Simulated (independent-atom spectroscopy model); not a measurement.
CsNb₂BiO₇: X-ray fluorescence

Material: CsNb₂BiO₇, density 5.938 g/cm³ (from a DFT-relaxed cell). Simulated primary fluorescence of a thick homogeneous sample (Sherman equation, xraylib cascade cross sections); no secondary enhancement or detector response. Only a fixed set of main lines is modelled (Kα, Kβ; from Sc Lℓ, Lη, Lα, Lβ1-4,6,15, Lγ1-3; from Gd Mα and Mβ, which are rough), and Siegbahn partners within 80 eV are merged at their weighted mean. Lines under 1 keV or 0.3 % are left out.

Input settings:

```yaml
task: "xrf"
elements: ["Cs", "Nb", "Bi", "O"]
counts: [1, 2, 1, 7]
density: 5.938   # g/cm^3
photon_energy: 15.0   # keV
incidence_angle: 45   # deg
take_off_angle: 45   # deg
```

Conditions: 15 keV photons, incidence 45°, take-off 45° from the surface.

| energy (keV) | assignment | relative intensity | depth (μm) |
| --- | --- | --- | --- |
| 2.422 | Bi Mα1,2 | 1.6 | 0.91 |
| 2.525 | Bi Mβ | 0.55 | 0.86 |
| 4.285 | Cs Lα1,2 | 1.4 | 1.6 |
| 4.620 | Cs Lβ1 | 0.97 | 2.0 |
| 4.690 | Cs Lβ3,4 | 0.55 | 2.0 |
| 9.419 | Bi Lℓ | 4.7 | 6.5 |
| 10.731 | Bi Lα2 | 11.2 | 8.1 |
| 10.839 | Bi Lα1 | 100.0 | 8.2 |
| 12.480 | Bi Lβ6 | 1.8 | 10 |
| 12.976 | Bi Lβ2,15 | 27.8 | 11 |

The depth is the 1/e sampling depth of each line in this geometry.

Question: How do the shares of the listed intensity compare with the atomic fractions?

Answer: Bi: 98.0 % of the intensity, 9.1 % of the atoms; Cs: 2.0 % of the intensity, 9.1 % of the atoms. Excitation, fluorescence yield and absorption in the matrix differ from line to line. No peak is listed for Nb, O (not excited, outside the range or under the cut).
